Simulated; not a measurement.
TiZn3: single point with PBE+U

The system is TiZn3.

```
Zn Ti
1.0
     3.88083    0.00000    0.00000
     0.00000    3.88083    0.00000
     0.00000    0.00000    3.88083
Zn Ti
3 1
Direct
  0.50000 0.00000 0.50000
  0.50000 0.50000 0.00000
  0.00000 0.50000 0.50000
  0.00000 0.00000 0.00000
```

The cell comes from a database or a generator and needn't be the stable form of this composition.

```
Program             : unnamed code
Task                : single point
Functional          : PBE
Potentials or basis : built-in PAW
Cutoff              : 420 eV (not typed: the program's choice for these potentials)
k mesh              : 5 × 5 × 5
Occupations         : fermi-dirac, width 0.05 eV
Spin                : no spin polarisation
Hubbard terms       : Ti d U = 3 eV
```

The pressure is 4.8 GPa and the band gap on the k mesh is none (metal or under the smearing width).

Levels at points of the mesh, in eV from the Fermi level:
```
           k point  band 20  band 21  band 22  band 23  band 24  band 25  band 26  band 27  band 28  band 29
(0.00, 0.00, 0.00)    -6.31    -0.55    -0.55     0.12     0.12     0.12     1.48     1.48     1.48     5.51
```

Eigenvalues of the final occupation matrices:
```tsv
site	spin	trace	eigenvalues
site 1	1	1.70	0.29 0.29 0.37 0.37 0.37
```

Wall time 1.2 s on 2 threads of Arm Neoverse V2 (shared host), peak memory 0.32 GiB.

Caveat: U without spin polarisation on a metal has little footing; the U is typed as a test and isn't derived for this compound.
